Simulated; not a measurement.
**Calculated 75As nuclear quadrupole resonance for As2S3**

Cell: a COD entry, taken as it stands.

Space group P2_1/c (No. 14); a = 4.2560, b = 9.5770, c = 12.1914 Å, β = 109.75°.

| site | Wyckoff | site symmetry | x | y | z |
| --- | --- | --- | --- | --- | --- |
| As1 | 4e | 1 | 0.4019 | 0.1917 | 0.2647 |
| As5 | 4e | 1 | 0.1260 | 0.3212 | 0.4868 |
| S9 | 4e | 1 | 0.8934 | 0.1213 | 0.4015 |
| S13 | 4e | 1 | 0.3373 | 0.3972 | 0.3474 |
| S17 | 4e | 1 | 0.5634 | 0.2935 | 0.1223 |

One atom of each set is listed.

Computed with an electronic-structure code: DFT, PBE, plane waves and PAW, scalar-relativistic, 420 eV cutoff, Γ-centred 7×3×3 k-points, Fermi–Dirac smearing 0.02 eV.

75As: I = 3/2, Q = 311.0 mb (year-2017 value). Static lattice, zero field.

Q: At which frequencies do the 75As NQR lines lie?

A: For I = 3/2 there is one line, ν = (|C_Q|/2)(1 + η²/3)^½.

| site | atoms | V_zz (10²¹ V/m²) | C_Q (MHz) | η | line frequencies (MHz) |
| --- | --- | --- | --- | --- | --- |
| As1 | 4 | -16.13 | -121 | 0.16 | 60.9 |
| As5 | 4 | -17.08 | -128 | 0.09 | 64.3 |

At As1 V_zz stands upright on the plane through its three neighbours (within 4°).

The largest force is 0.3 eV/Å, so the atoms aren't at the calculated equilibrium and relaxing them would move these values.

Hardware: 1 thread of Arm Neoverse V2 (aarch64; 8 cores open to the job, memory cap 3.0 GiB, no GPU), a shared host with a load of 0.3 a core. Wall time 1.8 min, CPU time 1.8 min, peak memory 1.1 GiB.
